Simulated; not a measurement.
# ScCu: LDA, GGA and meta-GGA on one cell

How much do pressure and electronic structure of ScCu hang on the functional? The cell is held and solved under LDA, PBEsol, r²SCAN.

Computed with an electronic-structure code (DFT, scalar-relativistic, functionals as named in each step, unless a step's input says otherwise).

1 further run of the same task is left out (it didn't finish).

## Step 1: The starting structure

Symmetry: Pm-3m, No. 221, cubic system. The conventional cell has a = 3.256 Å, b = 3.256 Å, c = 3.256 Å, α = 90.00°, β = 90.00°, γ = 90.00°. Around Sc (site symmetry m-3m) lie 8 Cu at 2.82 Å. Around Cu (site symmetry m-3m) lie 8 Sc at 2.82 Å.

Structure file:

```
Sc Cu
1.0
     3.25600    0.00000    0.00000
     0.00000    3.25600    0.00000
     0.00000    0.00000    3.25600
Sc Cu
1 1
Direct
  0.50000 0.50000 0.50000
  0.00000 0.00000 0.00000
```

Atoms are numbered in the order of the input: Sc1, Cu2.

## Step 2: LDA, LAPW

Contents of input.yaml:

```yaml
crystal:
  lattice:
    - [3.256, 0.0, 0.0]
    - [0.0, 3.256, 0.0]
    - [0.0, 0.0, 3.256]
  atoms:
    - { symbol: Sc, position: [0.5, 0.5, 0.5] }
    - { symbol: Cu, position: [0.0, 0.0, 0.0] }
kpoints:
  mp_grid: { grid: [11, 11, 11] }
  band_path:
    path:
      - [0.0, 0.0, 0.0]
      - [0.0, 0.5, 0.0]
      - [0.5, 0.5, 0.0]
      - [0.0, 0.0, 0.0]
      - [0.5, 0.5, 0.5]
      - [0.0, 0.5, 0.0]
      - [0.5, 0.5, 0.5]
      - [0.5, 0.5, 0.0]
    npoints: 5
scf:
  occupations: { method: fermi_dirac, width: 0.05 }
hamiltonian:
  xc: lda
  pseudopotentials: { kind: all_electron, lapw: { basis_error: 0.0005 } }
output:
  forces: true
  stress: true
  eigenvalues: true
```

On the command line:

```console
> dft run input.yaml --threads 1 --pin off --max-ram 2048MiB --backend cpu --events-out ev --progress --plain --runs-dir out
```

What it wrote, cut to the lines that bear on the results:

```text
LAPW: plane waves up to 8.044 Å⁻¹, error target 5.0e-4 eV per atom; small_component_spin mean_spin; Sc in spheres of 1.396 Å, 11 of its electrons in bands, Dirac shells []; Cu in spheres of 1.424 Å, 19 of its electrons in bands, Dirac shells []
[...]
Pseudopotentials: kind: all_electron
Pseudopotential: Sc, LAPW, valence charge 11, Koelling and Harmon's equation, gaussian nucleus
Pseudopotential: Cu, LAPW, valence charge 19, Koelling and Harmon's equation, gaussian nucleus
Functional definition: SPW92
[...]
Crystal: 2 atoms, lattice volume = 34.519 Å³
Basis set: ecut = 246.52145893525034 eV, 305 PW (Γ), exchange–correlation at level 2
Bands: 19, of which v1, the nominal top of the filled ones, is band 15 counted from 1 (14 counted from 0)
Symmetry: 48 space group operations
Space group: Pm-3m (ITA 221), of the structure as read, at distance tolerance 3.3e-5 Å
k-points: 56 of 1331
[...]
SCF iter   1: F=—  HF=-65716.667540 eV  |F-HF|=—  |Δ(HF+E_count)|=         —  Δρ=6.65e-2  dr2=2.38e0  ethr=7.91e-3  ⟨swp⟩=2.0  Hψ=7398  notcnv=0
[...]
SCF iter  11: F=-65714.272042 eV  HF=-65714.272042 eV  |F-HF|=4.22e-10  |Δ(HF+E_count)|=   1.50e-8  Δρ=3.17e-7  dr2=6.35e-11  ethr=4.39e-11  ⟨swp⟩=2.2  Hψ=3210  notcnv=0
[...]
NSCF: frozen V_eff on 36 k-points
SCF converged after 11 iterations
Free energy (F): -65714.272042 eV
[...]
E sigma→0 (E₀):  -65714.264682 eV
Entropy (-TS):   -0.014720 eV (-7.360 meV/atom)
Fermi energy:    12.451079 eV
[...]
--- Forces (eV/Å), atoms counted from 1 ---
  atom   1  Sc    -0.00000000    -0.00000000    -0.00000000
  atom   2  Cu    -0.00000000     0.00000000    -0.00000000
[...]
--- Stress (GPa, compression-positive) ---
       -7.599566       0.000000       0.000000
        0.000000      -7.599566       0.000000
        0.000000       0.000000      -7.599566
  P = ⅓ Tr σ = -7.5996 GPa (-75.996 kbar)
--- Band table (eV; the first three rows and the last of 56) ---
  k-point 0: bands = ["-99.6917", "-57.4982", "-57.4982", "-57.4982", "-36.7380", "-15.5245", "-15.5245", "-15.5245", "5.3852", "8.6158", "8.6158", "9.4550", "9.4550", "9.4550", "12.9486", "12.9486", "15.5840", "15.5840", "15.5840"]
[...]
```

Run time: 15 s. Hardware: 1 thread of Arm Neoverse V2, shared host; peak memory 0.34 GiB.

In short: pressure -7.60 GPa; no gap.

## Step 3: LDA, PAW

Changes to input.yaml since step 2:

```diff
@@ -25,3 +25,3 @@
   xc: lda
-  pseudopotentials: { kind: all_electron, lapw: { basis_error: 0.0005 } }
+  pseudopotentials: { kind: paw }
 output:
@@ -30 +30,2 @@
   eigenvalues: true
+  efg: { contact_densities: true }
```

On the command line:

```console
> dft run input.yaml --threads 1 --pin off --max-ram 2048MiB --backend cpu --events-out ev --progress --plain --runs-dir out
```

What it wrote, cut to the lines that bear on the results:

```text
[...]
Pseudopotentials: kind: paw
Pseudopotential: Sc, paw, valence charge 11, recommended cutoff 420 eV (normal)
Pseudopotential: Cu, paw, valence charge 19, recommended cutoff 420 eV (normal)
[... 1 set-up line as earlier in the session ...]
[...]
Crystal: 2 atoms, lattice volume = 34.519 Å³
Basis set: ecut = 420 eV, 691 PW (Γ)
Bands: 19, of which v1, the nominal top of the filled ones, is band 15 counted from 1 (14 counted from 0)
[... 2 set-up lines as earlier in the session ...]
k-points: 56 of 1331
[...]
SCF iter   1: F=—  HF=-8645.230141 eV  |F-HF|=—  |Δ(HF+E_count)|=         —  Δρ=1.43e-2  dr2=3.39e-2  ethr=1.77e-3  ⟨swp⟩=3.2  Hψ=4084  notcnv=0
[...]
SCF iter   6: F=-8645.221905 eV  HF=-8645.221905 eV  |F-HF|=2.53e-10  |Δ(HF+E_count)|=   1.71e-9  Δρ=3.69e-6  dr2=2.36e-9  ethr=1.73e-10  ⟨swp⟩=2.1  Hψ=3597  notcnv=0
[...]
  atom   1  Sc     0.00000000     0.00000000     0.00000000
  atom   2  Cu    -0.00000000    -0.00000000    -0.00000000
[...]
--- Stress (GPa, compression-positive) ---
       -7.605751       0.000000       0.000000
        0.000000      -7.605751       0.000000
        0.000000       0.000000      -7.605751
  P = ⅓ Tr σ = -7.6058 GPa (-76.058 kbar)
--- PAW observables at the nuclei: V_zz in 10²¹ V/m², potentials from the cell's mean, atoms counted from 1 ---
  atom   1  Sc V_zz =    -0.000000   η = 0.0000   by run symmetry: forbidden
            electrostatic potential = -2371.161231 V   contact ρ = 48237.526207 e/Å³
  atom   2  Cu V_zz =    -0.000000   η = 0.0000   by run symmetry: forbidden
            electrostatic potential = -3757.129183 V   contact ρ = 146795.381771 e/Å³
--- Band table (eV; the first three rows and the last of 56) ---
  k-point 0: bands = ["-99.8654", "-57.6655", "-57.6655", "-57.6655", "-36.9101", "-15.7006", "-15.7006", "-15.7006", "5.2175", "8.4510", "8.4510", "9.2897", "9.2897", "9.2897", "12.7840", "12.7840", "15.4188", "15.4188", "15.4188"]
[...]
```

Wall time 3.6 s (1 thread of Arm Neoverse V2, shared host); peak memory 0.38 GiB.

Read from it: pressure -7.61 GPa; no gap.

## Step 4: PBEsol, LAPW

Changes to input.yaml since step 3:

```diff
@@ -24,4 +24,4 @@
 hamiltonian:
-  xc: lda
-  pseudopotentials: { kind: paw }
+  xc: pbesol
+  pseudopotentials: { kind: all_electron, lapw: { basis_error: 0.0005 } }
 output:
@@ -30,2 +30 @@
   eigenvalues: true
-  efg: { contact_densities: true }
```

On the command line:

```console
> dft run input.yaml --threads 1 --pin off --max-ram 2048MiB --backend cpu --events-out ev --progress --plain --runs-dir out
```

What it wrote, cut to the lines that bear on the results:

```text
LAPW: plane waves up to 8.053 Å⁻¹, error target 5.0e-4 eV per atom; small_component_spin mean_spin; Sc in spheres of 1.398 Å, 11 of its electrons in bands, Dirac shells []; Cu in spheres of 1.422 Å, 19 of its electrons in bands, Dirac shells []
[...]
[... 3 set-up lines as earlier in the session ...]
Functional definition: PBEsol
[...]
Crystal: 2 atoms, lattice volume = 34.519 Å³
Basis set: ecut = 247.0570359490638 eV, 305 PW (Γ), exchange–correlation at level 2
Bands: 19, of which v1, the nominal top of the filled ones, is band 15 counted from 1 (14 counted from 0)
[... 2 set-up lines as earlier in the session ...]
k-points: 56 of 1331
[...]
NSCF: frozen V_eff on 36 k-points
SCF converged after 11 iterations
Free energy (F): -65769.549626 eV
[...]
E sigma→0 (E₀):  -65769.542625 eV
Entropy (-TS):   -0.014001 eV (-7.000 meV/atom)
Fermi energy:    12.650145 eV
[...]
--- Forces (eV/Å), atoms counted from 1 ---
  atom   1  Sc    -0.00000000     0.00000000     0.00000000
  atom   2  Cu     0.00000000     0.00000000     0.00000000
[...]
--- Stress (GPa, compression-positive) ---
       -3.914681      -0.000000       0.000000
       -0.000000      -3.914681       0.000000
        0.000000       0.000000      -3.914681
  P = ⅓ Tr σ = -3.9147 GPa (-39.147 kbar)
--- Band table (eV; the first three rows and the last of 56) ---
  k-point 0: bands = ["-100.0010", "-57.5128", "-57.5128", "-57.5128", "-36.8277", "-15.4302", "-15.4302", "-15.4302", "5.5492", "8.8455", "8.8455", "9.7002", "9.7002", "9.7002", "13.1855", "13.1855", "15.8378", "15.8378", "15.8378"]
[...]
```

Run time: 15 s. Hardware: 1 thread of Arm Neoverse V2, shared host; peak memory 0.34 GiB.

In short: pressure -3.91 GPa; no gap.

## Step 5: PBEsol, PAW

Changes to input.yaml since step 4:

```diff
@@ -25,3 +25,3 @@
   xc: pbesol
-  pseudopotentials: { kind: all_electron, lapw: { basis_error: 0.0005 } }
+  pseudopotentials: { kind: paw }
 output:
@@ -30 +30,6 @@
   eigenvalues: true
+  efg: { contact_densities: true }
+  write_density: true
+  write_potential: true
+  elf: true
+  volumetric_format: npy
```

On the command line:

```console
> dft run input.yaml --threads 1 --pin off --max-ram 2048MiB --backend cpu --events-out ev --progress --plain --runs-dir out
```

What it wrote, cut to the lines that bear on the results:

```text
[...]
[... 4 set-up lines as earlier in the session ...]
[...]
Crystal: 2 atoms, lattice volume = 34.519 Å³
Basis set: ecut = 420 eV, 691 PW (Γ), exchange–correlation on 48×48×48 points (8 copies of the dense FFT grid, shifted against one another)
Bands: 19, of which v1, the nominal top of the filled ones, is band 15 counted from 1 (14 counted from 0)
[... 2 set-up lines as earlier in the session ...]
k-points: 56 of 1331
[...]
SCF iter   1: F=—  HF=-8700.679640 eV  |F-HF|=—  |Δ(HF+E_count)|=         —  Δρ=1.52e-2  dr2=4.85e-2  ethr=1.77e-3  ⟨swp⟩=3.2  Hψ=4064  notcnv=0
[...]
  atom   1  Sc     0.00000000     0.00000000     0.00000000
  atom   2  Cu    -0.00000000    -0.00000000     0.00000000
[...]
--- Stress (GPa, compression-positive) ---
       -3.926714       0.000000      -0.000000
        0.000000      -3.926714       0.000000
        0.000000       0.000000      -3.926714
  P = ⅓ Tr σ = -3.9267 GPa (-39.267 kbar)
--- PAW observables at the nuclei: V_zz in 10²¹ V/m², potentials from the cell's mean, atoms counted from 1 ---
  atom   1  Sc V_zz =    -0.000000   η = 0.0000   by run symmetry: forbidden
            electrostatic potential = -2371.132508 V   contact ρ = 48431.089805 e/Å³
  atom   2  Cu V_zz =    -0.000000   η = 0.0000   by run symmetry: forbidden
            electrostatic potential = -3757.226189 V   contact ρ = 147270.654176 e/Å³
--- Band table (eV; the first three rows and the last of 56) ---
  k-point 0: bands = ["-100.1692", "-57.6766", "-57.6766", "-57.6766", "-36.9886", "-15.5931", "-15.5931", "-15.5931", "5.3845", "8.6821", "8.6821", "9.5362", "9.5362", "9.5362", "13.0231", "13.0231", "15.6757", "15.6757", "15.6757"]
[...]
```

It took 4.4 s on 1 thread of Arm Neoverse V2, shared host; peak memory 0.38 GiB.

In short: pressure -3.93 GPa; no gap.

## Step 6: r²SCAN, LAPW

Changes to input.yaml since step 5:

```diff
@@ -24,4 +24,4 @@
 hamiltonian:
-  xc: pbesol
-  pseudopotentials: { kind: paw }
+  xc: r2scan
+  pseudopotentials: { kind: all_electron, lapw: { basis_error: 0.0005 } }
 output:
@@ -30,6 +30 @@
   eigenvalues: true
-  efg: { contact_densities: true }
-  write_density: true
-  write_potential: true
-  elf: true
-  volumetric_format: npy
```

On the command line:

```console
> dft run input.yaml --threads 1 --pin off --max-ram 2048MiB --backend cpu --events-out ev --progress --plain --runs-dir out
```

What it wrote, cut to the lines that bear on the results:

```text
LAPW: plane waves up to 8.062 Å⁻¹, error target 5.0e-4 eV per atom; small_component_spin mean_spin; Sc in spheres of 1.399 Å, 11 of its electrons in bands, Dirac shells []; Cu in spheres of 1.421 Å, 19 of its electrons in bands, Dirac shells []
[...]
[... 3 set-up lines as earlier in the session ...]
Functional definition: r2SCAN
[...]
Crystal: 2 atoms, lattice volume = 34.519 Å³
Basis set: ecut = 247.603743365452 eV, 305 PW (Γ), exchange–correlation at level 3
Bands: 19, of which v1, the nominal top of the filled ones, is band 15 counted from 1 (14 counted from 0)
[... 2 set-up lines as earlier in the session ...]
k-points: 56 of 1331
[...]
NSCF: frozen V_eff on 36 k-points
SCF converged after 10 iterations
Free energy (F): -65843.181419 eV
[...]
E sigma→0 (E₀):  -65843.175881 eV
Entropy (-TS):   -0.011075 eV (-5.538 meV/atom)
Fermi energy:    12.765156 eV
[...]
--- Forces (eV/Å), atoms counted from 1 ---
  atom   1  Sc    -0.00000000     0.00000000    -0.00000000
  atom   2  Cu    -0.00000000     0.00000000     0.00000000
[...]
--- Stress (GPa, compression-positive) ---
       -1.713651      -0.000000       0.000000
       -0.000000      -1.713651       0.000000
        0.000000       0.000000      -1.713651
  P = ⅓ Tr σ = -1.7137 GPa (-17.137 kbar)
--- Band table (eV; the first three rows and the last of 56) ---
  k-point 0: bands = ["-104.1150", "-59.9151", "-59.9151", "-59.9151", "-39.1421", "-16.6626", "-16.6626", "-16.6626", "5.2441", "8.7878", "8.7878", "9.6876", "9.6876", "9.6876", "13.4571", "13.4571", "16.1374", "16.1374", "16.1374"]
[...]
```

It took 18 s on 1 thread of Arm Neoverse V2, shared host; peak memory 0.43 GiB.

Result: pressure -1.71 GPa; no gap.

## Step 7: r²SCAN, PAW

Changes to input.yaml since step 6:

```diff
@@ -25,3 +25,3 @@
   xc: r2scan
-  pseudopotentials: { kind: all_electron, lapw: { basis_error: 0.0005 } }
+  pseudopotentials: { kind: paw }
 output:
@@ -30 +30,2 @@
   eigenvalues: true
+  efg: { contact_densities: true }
```

On the command line:

```console
> dft run input.yaml --threads 1 --pin off --max-ram 2048MiB --backend cpu --events-out ev --progress --plain --runs-dir out
```

What it wrote, cut to the lines that bear on the results:

```text
[...]
[... 1 set-up line as earlier in the session ...]
Pseudopotential: Sc, paw, valence charge 11, recommended cutoff 500 eV (meta_gga)
Pseudopotential: Cu, paw, valence charge 19, recommended cutoff 500 eV (meta_gga)
[... 1 set-up line as earlier in the session ...]
[...]
Crystal: 2 atoms, lattice volume = 34.519 Å³
Basis set: ecut = 500 eV, 895 PW (Γ), exchange–correlation on 96×96×96 points (64 copies of the dense FFT grid, shifted against one another)
Bands: 19, of which v1, the nominal top of the filled ones, is band 15 counted from 1 (14 counted from 0)
[... 2 set-up lines as earlier in the session ...]
k-points: 56 of 1331
[...]
SCF iter   1: F=—  HF=-8772.417785 eV  |F-HF|=—  |Δ(HF+E_count)|=         —  Δρ=3.49e-2  dr2=3.82e-1  dr2_τ=5.34e-3  ethr=1.77e-3  ⟨swp⟩=3.1  Hψ=4047  notcnv=0
[...]
  atom   1  Sc     0.00000000    -0.00000000     0.00000000
  atom   2  Cu    -0.00000000     0.00000000    -0.00000000
[...]
--- Stress (GPa, compression-positive) ---
       -1.735247       0.000000      -0.000000
       -0.000000      -1.735247       0.000000
       -0.000000       0.000000      -1.735247
  P = ⅓ Tr σ = -1.7352 GPa (-17.352 kbar)
--- PAW observables at the nuclei: V_zz in 10²¹ V/m², potentials from the cell's mean, atoms counted from 1 ---
  atom   1  Sc V_zz =    -0.000000   η = 0.0000   by run symmetry: forbidden
            electrostatic potential = -2370.458317 V   contact ρ = 48504.766650 e/Å³
  atom   2  Cu V_zz =    -0.000000   η = 0.0000   by run symmetry: forbidden
            electrostatic potential = -3758.274684 V   contact ρ = 147438.354666 e/Å³
--- Band table (eV; the first three rows and the last of 56) ---
  k-point 0: bands = ["-104.2692", "-60.0702", "-60.0702", "-60.0702", "-39.2982", "-16.8197", "-16.8197", "-16.8197", "5.0812", "8.6243", "8.6243", "9.5230", "9.5230", "9.5230", "13.2930", "13.2930", "15.9711", "15.9711", "15.9711"]
[...]
```

Wall time 7.8 s (1 thread of Arm Neoverse V2, shared host); peak memory 0.43 GiB.

Result: pressure -1.74 GPa; no gap.

## Step 8: Functionals side by side

| run | pressure (GPa) | SCF cycles, all passes | time |
| --- | --- | --- | --- |
| LDA, LAPW | -7.60 | 11 | 15 s |
| LDA, PAW | -7.61 | 6 | 3.6 s |
| PBEsol, LAPW | -3.91 | 11 | 15 s |
| PBEsol, PAW | -3.93 | 6 | 4.4 s |
| r²SCAN, LAPW | -1.71 | 10 | 18 s |
| r²SCAN, PAW | -1.74 | 8 | 7.8 s |

## Step 9: Outcome

| quantity | value |
| --- | --- |
| pressure, LDA (LAPW) | -7.60 GPa |
| pressure, PBEsol (LAPW) | -3.91 GPa |
| pressure, r²SCAN (LAPW) | -1.71 GPa |

What this shows: LAPW pressures run LDA (-7.6 GPa) < PBEsol (-3.9 GPa) < r²SCAN (-1.7 GPa); a lower pressure means a smaller equilibrium volume. Over the pairs set side by side here (LDA, PBEsol, r²SCAN), PAW stays within 0.02 GPa of LAPW.
